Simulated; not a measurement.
## Elastic constants of SnSb: input and output

Level of theory: DFT PBEsol, scalar-relativistic, plane waves, PAW.

Launched with:
```bash
dft run input.yaml --threads 1 --pin off --max-ram 3072MiB --backend cpu --events-out ev --progress --plain --runs-dir out
```

Input (bare energies are in eV):
```yaml
crystal:
  lattice:
    - [0.0, 3.045787513, 3.045787513]
    - [3.045787513, 0.0, 3.045787513]
    - [3.045787513, 3.045787513, 0.0]
  atoms:
    - { symbol: Sn, position: [0.0, 0.0, 0.0] }
    - { symbol: Sb, position: [0.5, 0.5, 0.5] }
basis:
  ecutwfc: 420
kpoints:
  mp_grid: { grid: [12, 12, 12] }
hamiltonian:
  xc: pbesol
scf:
  occupations: { method: fermi_dirac, width: 0.15 }
output:
  forces: true
  stress: true
  eigenvalues: true
elastic:
  mode: relaxed_ion
  amplitude: 0.005
```

From the output:
```
--- Elastic constants: 2 strain directions × 4 members + reference (group order 48) ---
  dense FFT box of the reference and of every strained cell: 30×30×30
  strains applied: 11, 23; error gains: componentwise 1.00 (the most a stress slope's error grows in a printed constant), spectral 1.73 (1 for all six strains in a standard setting)
  C = ∂σ_k/∂η_j (tension-positive GPa; Voigt order 11 22 33 23 13 12):
       135.299     19.870     19.870     -0.000     -0.000     -0.000
        19.870    135.299     19.870      0.000      0.000     -0.000
        19.870     19.870    135.299      0.000      0.000      0.000
         0.000     -0.000     -0.000     12.829      0.000     -0.000
        -0.000      0.000      0.000     -0.000     12.829      0.000
         0.000     -0.000     -0.000     -0.000     -0.000     12.829
  reference stress σ⁰ (GPa):      0.007      0.007      0.007      0.000     -0.000      0.000
  C* (energy form; C + prestress term) asymmetry max|C*_kj − C*_jk| = 3.553e-15 GPa — a small one proves nothing (zero by symmetry where the batch's group is 432, −43m or m−3m); a large one is finite-difference/SCF noise where every solve ...
  moduli (Voigt/Reuss/Hill, GPa): K = 58.35/58.35/58.35   G = 30.78/18.62/24.70   E = 64.94   ν = 0.314
  mechanically stable: yes (min eigenvalue of sym C = 12.83 GPa)
  strain η (Voigt 11):  stress-route row diagonal C_11 = 135.30 GPa, energy-path curvature d²(F+E_count+ΔE)/dδ²/Ω₀ = 135.29 GPa
    cells at ±δ against ±2δ: C11 135.39 and 135.67 GPa, apart by 0.21 % of the column's largest entry
         δ    σ_11 (GPa) F (eV) n_scf n_hpsi n_pw
    -1.000e-2      -1.4306      -12357.9431044       9   67393   1107   relax 0 steps, max|allowed force component| 3.35e-30 eV/Å
    -5.000e-3      -0.6903      -12357.9449712       5   54909   1117   relax 0 steps, max|allowed force component| 6.31e-30 eV/Å
     5.000e-3       0.6636      -12357.9449722       5   55728   1125   relax 0 steps, max|allowed force component| 1.90e-29 eV/Å
     1.000e-2       1.2828      -12357.9432495       7   53548   1132   relax 0 steps, max|allowed force component| 2.68e-29 eV/Å
  strain η (Voigt 23):  stress-route row diagonal C_44 = 12.83 GPa, energy-path curvature d²(F+E_count+ΔE)/dδ²/Ω₀ = 12.82 GPa
    cells at ±δ against ±2δ: C44 12.83 and 12.81 GPa, apart by 0.09 % of the column's largest entry
         δ    σ_23 (GPa) F (eV) n_scf n_hpsi n_pw
    -1.000e-2      -0.1281      -12357.9453400       8  106089   1121   relax 0 steps, max|allowed force component| 4.73e-29 eV/Å
    -5.000e-3      -0.0641      -12357.9455119       4   81692   1124   relax 0 steps, max|allowed force component| 3.82e-28 eV/Å
     5.000e-3       0.0641      -12357.9455119       4   78146   1124   relax 0 steps, max|allowed force component| 4.73e-29 eV/Å
     1.000e-2       0.1281      -12357.9453400       7   89590   1121   relax 0 steps, max|allowed force component| 1.31e-28 eV/Å
```

The run took 73 s on 1 thread of Intel(R) Xeon(R) Platinum 8488C (Sapphire Rapids), on a shared host, peak memory 0.62 GiB.

In a metal, frequencies and elastic constants depend on the k mesh and the smearing, soft modes and shear constants most.

The least eigenvalue is 12.8 GPa; in a metal on this mesh the verdict on stability isn't firm within about 20 GPa or a tenth of the bulk modulus.